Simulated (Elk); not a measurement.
## SnSe: Fourier components of the all-electron density

```
CELL_PARAMETERS angstrom
0.00000 3.01000 3.01000
3.01000 0.00000 3.01000
3.01000 3.01000 0.00000
ATOMIC_POSITIONS crystal
Sn 0.00000 0.00000 0.00000
Se 0.50000 0.50000 0.50000
```

Atoms are numbered in the order listed.

The cell is COD entry 9008725, as deposited and not checked against the literature; nothing was relaxed.

No spin–orbit coupling, which matters for the heavy atoms here.

The calculation used DFT, PBE, all-electron APW+lo, Dirac cores, scalar-relativistic bands in Elk 11.2.3 with local patches.

The runs use a Γ-centred 7×7×7 k mesh, Fermi–Dirac smearing of 0.0272 eV, R·Kmax = 8 on the mean sphere radius, lmax = 10, no spin polarisation; no run of a second program bears this one out, and levels, gaps and moments can depend on Elk's basis and start.

|F| is in electrons for the cell listed above (2 atoms), for atoms at rest (no thermal factor, no anomalous dispersion); h k l refer to that cell's reciprocal vectors, one member of each set of equal d and |F|.

(1) List the first reflections with d and |F|.

(2) What is F(000)?

Answers

(1) 
| h k l | count | d (Å) | sin θ/λ (1/Å) | F modulus (e) |
| --- | --- | --- | --- | --- |
| 0 1 0 | 8 | 3.4756 | 0.144 | 14.07 |
| 0 1 1 | 6 | 3.0100 | 0.166 | 70.88 |
| 2 1 1 | 12 | 2.1284 | 0.235 | 63.79 |
| 0 1 2 | 24 | 1.8151 | 0.275 | 12.05 |
| 2 0 0 | 8 | 1.7378 | 0.288 | 58.98 |
| 0 2 2 | 6 | 1.5050 | 0.332 | 55.46 |
| 1 -2 0 | 24 | 1.3811 | 0.362 | 10.38 |
| 1 2 3 | 24 | 1.3461 | 0.371 | 52.37 |
| 2 3 3 | 24 | 1.2288 | 0.407 | 49.79 |
| 3 1 3 | 24 | 1.1585 | 0.432 | 9.25 |
| 0 3 0 | 8 | 1.1585 | 0.432 | 9.26 |
| 2 2 4 | 12 | 1.0642 | 0.470 | 45.60 |

(2) The number of electrons in the cell, 84.

Timing: the Elk run behind this (2 atoms in its input) needed 35 s of wall time on one thread (processor not recorded).
